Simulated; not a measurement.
Recipe of this trial structure of Ga2AsP: random cell by space group and Wyckoff sites (P3m1, No. 156). Its size is a rough estimate.

```cif
data_structure
_symmetry_space_group_name_H-M 'P 1'
_symmetry_Int_Tables_number 1
_cell_length_a 4.1952
_cell_length_b 4.1952
_cell_length_c 6.0849
_cell_angle_alpha 90.000
_cell_angle_beta 90.000
_cell_angle_gamma 120.000
_cell_volume 92.74
loop_
_atom_site_label
_atom_site_type_symbol
_atom_site_fract_x
_atom_site_fract_y
_atom_site_fract_z
_atom_site_occupancy
Ga1 Ga 0.33333 0.66667 0.31461 1
Ga2 Ga 0.33333 0.66667 0.02937 1
P1 P 0.66667 0.33333 0.88888 1
As1 As 0.33333 0.66667 0.69613 1
```

Method: DFT PBE, scalar-relativistic, plane waves, PAW. Cutoff 420 eV, Gaussian smearing, Γ-centred meshes. Cell and atoms relax first on a coarse mesh and then on a finer one. In between, the cell is made exact in the group found at 0.06 Å. In metals the finer mesh still leaves noise of several meV/atom or more. The steps can't lower the symmetry of their start. No spin polarisation.

A guess keeps its type if space group and coordination stay and the shape of the cell changes little (axis ratios within about 15 %, angles within 6°); the volume may change.

Task: Does this structure survive the relaxation?

Result: It doesn't keep its type. The symmetry stays P3m1 (No. 156). The volume per atom shrinks by 6.5 %, from 23.2 to 21.7 Å³. The shortest distance goes from 1.74 Å (Ga–Ga) to 2.41 Å (As–P). The ratio c/a of the conventional cell changes by a factor of 1.85. Counting neighbours within 15 % of an atom's shortest distance, the start has As 2, Ga 1, P 6 and the end As 3, Ga 2/4, P 3. In detail, at the end around Ga on its first site lie 1 Ga at 2.70 Å, 1 As at 2.77 Å and 6 Ga at 3.34 Å; around P lie 3 As at 2.41 Å and 3 Ga at 2.82 Å; around As lie 3 P at 2.41 Å, 1 Ga at 2.77 Å, 6 As at 3.34 Å and 1 Ga at 3.49 Å; 1 more site not described.

Space group P3m1 (No. 156). a = 3.343 Å, b = 3.343 Å, c = 8.958 Å, α = 90.00°, β = 90.00°, γ = 120.00°
```csv
atom,site,symmetry,x,y,z
Ga,1c,3m.,0.6667,0.3333,0.3627
Ga,1c,3m.,0.6667,0.3333,0.0618
P,1a,3m.,0.0000,0.0000,0.8323
As,1c,3m.,0.6667,0.3333,0.6721
```

The zero of energy is the elements' standard structures at the same level; no fitted shifts are applied. The references include black phosphorus.

Task: At what energy does it end?

Result: +0.21 eV/atom. A positive value: parting into the elements would lower its energy.

The last run used an 18×18×6 mesh (in the run's order of axes) for its 4-atom cell and Gaussian smearing of 0.10 eV. The reference forms of As and P are held partly by dispersion forces, which this level lacks. A structure relaxed within its symmetry needn't be a true minimum. Another cell of Ga2AsP relaxed alike, in R3m (a Materials Project cell), lies 0.60 eV/atom lower, so this cell isn't the stable form at this level.

In counts of neighbours, a slash parts the counts of unlike sites.

Wall time of the runs with 4 atoms in the input, where recorded: PBE single point, 7.6 s; PBE cell relaxation (3 runs), 2.9 to 5.1 min each. They ran on one thread of Intel Xeon Platinum 8259CL (Skylake/Cascade Lake). Launch command: `dft run input.yaml --threads 1 --pin off --max-ram 2560MiB --backend cpu --events-out ev --progress --plain --runs-dir out`. This isn't a like-for-like benchmark. The hosts were shared, so the times are rough. The program was a development build.
